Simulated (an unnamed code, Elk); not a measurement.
# Where the states of AgBr lie

Space group Fm-3m (No. 225). a = 5.772 Å, b = 5.772 Å, c = 5.772 Å, α = 90.00°, β = 90.00°, γ = 90.00°
```csv
atom,site,symmetry,x,y,z
Ag,4b,m-3m,0.5000,0.0000,0.0000
Br,4a,m-3m,0.0000,0.0000,0.0000
```

The runs use the primitive cell with vectors (0.000, 2.886, 2.886), (2.886, 0.000, 2.886), (2.886, 2.886, 0.000) Å, to which the k mesh refers.

Symmetry: Fm-3m, No. 225, cubic system. Conventional cell: a = 5.772 Å, b = 5.772 Å, c = 5.772 Å, α = 90.00°, β = 90.00°, γ = 90.00°. Ag (site symmetry m-3m) has 6 Br at 2.89 Å as nearest neighbours. Br (site symmetry m-3m) is surrounded by 6 Ag at 2.89 Å.

The cell is COD entry 9011682, as deposited and not checked against the literature; nothing was relaxed.

Method: DFT, PBE, all-electron APW+lo, Dirac cores, scalar-relativistic bands (Elk 11.2.3 with local patches).

Settings: a Γ-centred 7×7×7 k mesh, Fermi–Dirac smearing of 0.0136 eV, R·Kmax = 8 on the mean sphere radius, lmax = 10, no spin polarisation; the unnamed code's LAPW agrees with Elk's plain run of this crystal within 0.15 eV in the gap (where the two part, Elk's levels and gaps are left out).

States per eV and cell, averaged over 0.4 eV, from -5.1 to 6.6 eV, with energies (bin centres) from the valence-band top; empty bins are left out. The partial columns, the largest 4 alone, are parts inside the muffin-tin spheres by angular momentum, or the part between the spheres (interstitial), summed over atoms of an element.

```json
{"E (eV)": "-5.0", "total": "0.47", "Ag d": "0.07", "Br p": "0.19", "interstitial": "0.17", "Ag s": "0.04"}
{"E (eV)": "-4.6", "total": "2.29", "Ag d": "0.39", "Br p": "0.92", "interstitial": "0.78", "Ag s": "0.16"}
{"E (eV)": "-4.2", "total": "2.95", "Ag d": "0.79", "Br p": "1.13", "interstitial": "0.86", "Ag s": "0.11"}
{"E (eV)": "-3.9", "total": "5.07", "Ag d": "2.11", "Br p": "1.71", "interstitial": "1.13", "Ag s": "0.03"}
{"E (eV)": "-3.5", "total": "3.58", "Ag d": "1.62", "Br p": "1.12", "interstitial": "0.75", "Ag s": "0.01"}
{"E (eV)": "-3.1", "total": "1.28", "Ag d": "0.71", "Br p": "0.32", "interstitial": "0.22", "Ag s": "0.00"}
{"E (eV)": "-2.7", "total": "4.98", "Ag d": "4.47", "Br p": "0.12", "interstitial": "0.36", "Ag s": "0.00"}
{"E (eV)": "-2.3", "total": "8.21", "Ag d": "7.11", "Br p": "0.39", "interstitial": "0.58", "Ag s": "0.06"}
{"E (eV)": "-1.9", "total": "4.02", "Ag d": "2.82", "Br p": "0.64", "interstitial": "0.41", "Ag s": "0.08"}
{"E (eV)": "-1.5", "total": "2.58", "Ag d": "1.35", "Br p": "0.79", "interstitial": "0.34", "Ag s": "0.02"}
{"E (eV)": "-1.2", "total": "2.22", "Ag d": "1.08", "Br p": "0.74", "interstitial": "0.30", "Ag s": "0.03"}
{"E (eV)": "-0.8", "total": "2.03", "Ag d": "0.94", "Br p": "0.75", "interstitial": "0.26", "Ag s": "0.02"}
{"E (eV)": "-0.4", "total": "1.50", "Ag d": "0.68", "Br p": "0.61", "interstitial": "0.18", "Ag s": "0.01"}
{"E (eV)": "0.0", "total": "0.33", "Ag d": "0.15", "Br p": "0.14", "interstitial": "0.04", "Ag s": "0.00"}
{"E (eV)": "1.2", "total": "0.01", "Ag d": "0.00", "Br p": "0.00", "interstitial": "0.00", "Ag s": "0.00"}
{"E (eV)": "1.5", "total": "0.03", "Ag d": "0.00", "Br p": "0.00", "interstitial": "0.01", "Ag s": "0.01"}
{"E (eV)": "1.9", "total": "0.10", "Ag d": "0.00", "Br p": "0.01", "interstitial": "0.04", "Ag s": "0.04"}
{"E (eV)": "2.3", "total": "0.24", "Ag d": "0.00", "Br p": "0.03", "interstitial": "0.09", "Ag s": "0.09"}
{"E (eV)": "2.7", "total": "0.44", "Ag d": "0.01", "Br p": "0.06", "interstitial": "0.17", "Ag s": "0.16"}
{"E (eV)": "3.1", "total": "0.75", "Ag d": "0.02", "Br p": "0.12", "interstitial": "0.27", "Ag s": "0.25"}
{"E (eV)": "3.5", "total": "1.08", "Ag d": "0.02", "Br p": "0.18", "interstitial": "0.39", "Ag s": "0.35"}
{"E (eV)": "3.8", "total": "1.35", "Ag d": "0.03", "Br p": "0.22", "interstitial": "0.53", "Ag s": "0.38"}
{"E (eV)": "4.2", "total": "1.04", "Ag d": "0.02", "Br p": "0.14", "interstitial": "0.46", "Ag s": "0.24"}
{"E (eV)": "4.6", "total": "0.14", "Ag d": "0.00", "Br p": "0.02", "interstitial": "0.07", "Ag s": "0.02"}
{"E (eV)": "5.0", "total": "0.02", "Ag d": "0.00", "Br p": "0.00", "interstitial": "0.01", "Ag s": "0.01"}
{"E (eV)": "5.4", "total": "0.42", "Ag d": "0.01", "Br p": "0.06", "interstitial": "0.19", "Ag s": "0.07"}
{"E (eV)": "5.8", "total": "1.11", "Ag d": "0.02", "Br p": "0.14", "interstitial": "0.56", "Ag s": "0.14"}
{"E (eV)": "6.2", "total": "1.12", "Ag d": "0.03", "Br p": "0.13", "interstitial": "0.60", "Ag s": "0.09"}
{"E (eV)": "6.5", "total": "1.07", "Ag d": "0.04", "Br p": "0.10", "interstitial": "0.60", "Ag s": "0.05"}
```

(1) Where is the centre of the filled Ag d states between -15 eV and the top of the filled states?

Answers

(1) -2.47 eV from the valence-band top.

Wall time of the runs with 2 atoms in the input: unnamed code, 16 s on one thread of Arm Neoverse V1. The hosts were shared with other jobs. The unnamed code was a development build.
